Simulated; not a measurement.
A surface is cut from this relaxed crystal of AlP:

```xyz
4
Lattice="3.8876 0.0000 0.0000 -1.9438 3.3668 0.0000 0.0000 0.0000 6.3808" Properties=species:S:1:pos:R:3 pbc="T T T"
Al    0.0000    2.2445    0.0003
Al    1.9438    1.1223    3.1907
P     0.0000    2.2445    2.3925
P     1.9438    1.1223    5.5829
```

Miller indices refer to the conventional cell of P6_3mc (No. 186), a = 3.888 Å, b = 3.888 Å, c = 6.381 Å, α = 90.00°, β = 90.00°, γ = 120.00°. The bulk's gap is 1.96 eV.

The (001) slab of 8 planes, 10.4 Å thick with 15 Å of vacuum as cut; outer planes Al (top) and P (bottom).

The calculation used DFT PBE, scalar-relativistic, plane waves, PAW. Settings: cutoff 420 eV, Γ-centred mesh 9×9×1 on the computed 8-atom cell, Gaussian smearing of 0.05 eV; no spin polarisation. The cell repeats along c with a dipole correction in the vacuum.

This cut of an insulator is polar or leaves open shells, so the slab is metallic here; real surfaces compensate by reconstruction or adsorbates.

With the atoms at the bulk's places:

| Property | Result |
| --- | --- |
| Surface energy (mean of both faces) | 1.75 J/m² |
| Gap of the slab on the mesh | none (metal or semimetal) |
| Work function | 3.46 eV (top), 6.30 eV (bottom) |
| Dipole of the slab along +c, per cell | 0.21 e·Å |

(1) What changes when all atoms relax within this surface cell and its symmetry?

Results:

(1) The energy falls by 0.078 J/m² a face, and the largest move is 0.14 Å.

- Surface energy (mean of both faces): 1.68 J/m²
- Gap of the slab on the mesh: none (metal or semimetal)
- Work function: 3.20 eV (top), 6.04 eV (bottom)
- Dipole of the slab along +c, per cell: 0.21 e·Å

| plane (bottom to top) | atoms | spacing to next, bulk (Å) | relaxed (Å) | change (%) |
| --- | --- | --- | --- | --- |
| 1 | P | 0.798 | 0.619 | -22.5 |
| 2 | Al | 2.392 | 2.489 | +4.1 |
| 3 | P | 0.798 | 0.692 | -13.3 |
| 4 | Al | 2.392 | 2.467 | +3.1 |
| 5 | P | 0.798 | 0.714 | -10.5 |
| 6 | Al | 2.392 | 2.492 | +4.2 |
| 7 | P | 0.798 | 0.611 | -23.4 |
| 8 | Al |  |  |  |

The reference crystal is the wurtzite form of AlP, which isn't its usual structure.

Wall-clock times, where recorded: PBE cell relaxation (4 atoms), 10 s on 2 threads of Arm Neoverse V1; PBE single point (8 atoms), 19 s on one thread of Intel Xeon at 2.7 GHz; PBE relaxation (8 atoms), 1.8 min on one thread of Intel Xeon at 2.7 GHz. Launch command of the longest: `dft run input.yaml --threads 1 --pin off --max-ram 2560MiB --backend cpu --events-out ev --progress --plain --runs-dir out`. This isn't a like-for-like benchmark. The hosts were shared, so the times are rough. The program was a development build.
